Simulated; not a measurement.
## Ba₂ZrS₄: computed properties

The calculation used DFT PBE, scalar-relativistic, plane waves, PAW.

Plane waves to 420 eV, a k mesh through Γ of 8×8×8 on the computed 7-atom cell and Gaussian smearing (0.02 eV); no spin polarisation.

The structure is relaxed at this level of theory with its symmetry kept. Whether it is the stable form of this composition wasn't checked.

```
Ba Zr S
1.0
    -2.49633    2.49633    7.90453
     2.49633   -2.49633    7.90453
     2.49633    2.49633   -7.90453
Ba Zr S
2 1 4
Direct
  0.64171 0.64171 0.00000
  0.35829 0.35829 0.00000
  0.00000 0.00000 0.00000
  0.50000 0.00000 0.50000
  0.00000 0.50000 0.50000
  0.83648 0.83648 0.00000
  0.16352 0.16352 0.00000
```

Formation energy from the elements' standard states (uncorrected)?

-1.944 eV/atom.

Kohn–Sham band gap?

0.61 eV.

Löwdin character of the top 1 eV of the valence band?

S 3p 93 %.

Löwdin character of the lowest 1 eV of the conduction band?

Zr 4d 76 %, S 3p 13 %, unprojected 10 %.

Bader charges (e)?

Ba (2 in the cell) 1.49, Zr (1 in the cell) 2.09, S (2 in the cell) -1.23, S (2 in the cell) -1.30.

Spin-orbit coupling is left out, which matters for the bands of heavy elements.

Cost: 1 run of about 2.6 core-minutes, on Arm Neoverse V2 (shared hosts).